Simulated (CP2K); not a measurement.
**Co under changes of volume**

One of the cells (10.640 Å³/atom); the others are scaled copies at fixed shape and fractional positions:

```
Co
1.0
     2.47200    0.00000    0.00000
    -1.23600    2.14081    0.00000
     0.00000    0.00000    4.02114
Co
2
Direct
  0.66667 0.33333 0.75000
  0.33333 0.66667 0.25000
```

* Program: CP2K 2026.2
* Functional: PBEsol
* Potentials or basis: POTENTIAL_UZH Co GTH-PBE-q17; TZVP-MOLOPT-PBE-GTH basis
* Density cutoff: 11565 eV
* k mesh: 12 × 12 × 7
* Occupations: fermi-dirac, width 0.05 eV
* Spin: collinear spin, ferromagnetic start
* Starting moments: [2.0, 2.0] μB

| volume (Å³/atom) | energy over the lowest point (meV/atom) | pressure (GPa) | moment (μB per cell) |
| --- | --- | --- | --- |
| 10.002 | ? | ? | ? |
| 10.215 | 4.32 | 5.9 | 3.24 |
| 10.427 | 0.00 | 0.7 | 3.28 |
| 10.640 | 2.22 | -4.0 | 3.32 |
| 10.853 | 10.39 | -8.2 | 3.35 |
| 11.066 | 23.99 | -12.0 | 3.37 |
| 11.279 | 42.42 | -15.4 | 3.40 |

Problem. What does the run at 10.002 Å³/atom give?

Solution. Energy over the lowest point 15.95 meV/atom; pressure 11.7 GPa; moment 3.19 μB per cell.

Worked out: A Birch-Murnaghan fit of order 3 (a polynomial in V^(-2/3)) to the other rows has its minimum at 10.46 Å³/atom with B0 = V·E''(V) = 240 GPa and B' = 4.0 at fixed shape and positions, which overstates the stiffness. It gives 15.94 meV/atom at 10.002 Å³/atom, against the run's 15.95, and -dE/dV = 11.7 GPa, against 11.7. A parabola through the other rows of the moment, of slope 0.224 μB per Å³/atom there, extrapolates to 3.19 μB, against the run's 3.19.

Energies are extrapolated to zero smearing.

Caveats: the potentials were made for another functional, which shifts forces and pressure; the basis of atomic orbitals isn't converged, which shifts pressures, moduli and gaps.

Timing: 7 timed runs behind this (PBEsol single point; inputs of 2 atoms) took 2.7 to 3.8 min of wall time each (median 3 min), on one thread of Arm Neoverse V1. Launch command: `OMP_NUM_THREADS=1 cp2k.psmp -i co_eos.inp -o co_eos.out`. The hosts were shared with other jobs.
